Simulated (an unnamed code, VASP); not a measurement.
Fe: VASP beside the unnamed code

```xyz
2
Lattice="2.4342 0.0000 0.0000 -1.2171 2.1080 0.0000 0.0000 0.0000 3.8419" Properties=species:S:1:pos:R:3 pbc="T T T"
Fe    0.0000    1.4054    0.9605
Fe    1.2171    0.7027    2.8815
```

Alike in both runs: task single point; functional PBEsol; k mesh 18 × 18 × 12; occupations gaussian, width 0.1 eV; no spin polarisation.

```csv
,VASP,unnamed code
version,VASP 6.6.1,unnamed code
potentials or method,"VASP PAW PBE potentials, release 64 (Fe)","scalar-relativistic, plane waves, PAW"
plane-wave cutoff (eV),520,420
valence electrons in the cell,16,32
```

|  | VASP | unnamed code | unnamed code less VASP |
| --- | --- | --- | --- |
| gap on the k mesh at the Fermi level (eV) | none | none | - |
| pressure (GPa) | -1.8 | -1.4 | +0.45 |
| largest component of the traceless stress (GPa) | 0.52 | 0.63 | +0.114 |

A gap of «none» marks a metal or a gap that the smearing closes. The two sets of potentials don't hold the same shells in valence.

Caveats: the PAW data sets were made with another functional, which shifts forces and pressure a little (VASP); the run has no spin polarisation. Spin polarisation is off, so any magnetic state and its effect on volume and gap are missing.

How long it took:

- unnamed code: 14 s of wall time on 1 thread of an Intel Xeon at 2.5 GHz (Skylake/Cascade Lake), started by `dft run input.yaml --threads 1 --pin off --max-ram 2560MiB --backend cpu --events-out ev --progress --plain --runs-dir out`.

Each time is that of a single run on a host shared with other jobs, which can slow it. A run may also have computed things that aren't shown. The unnamed code was a development build.
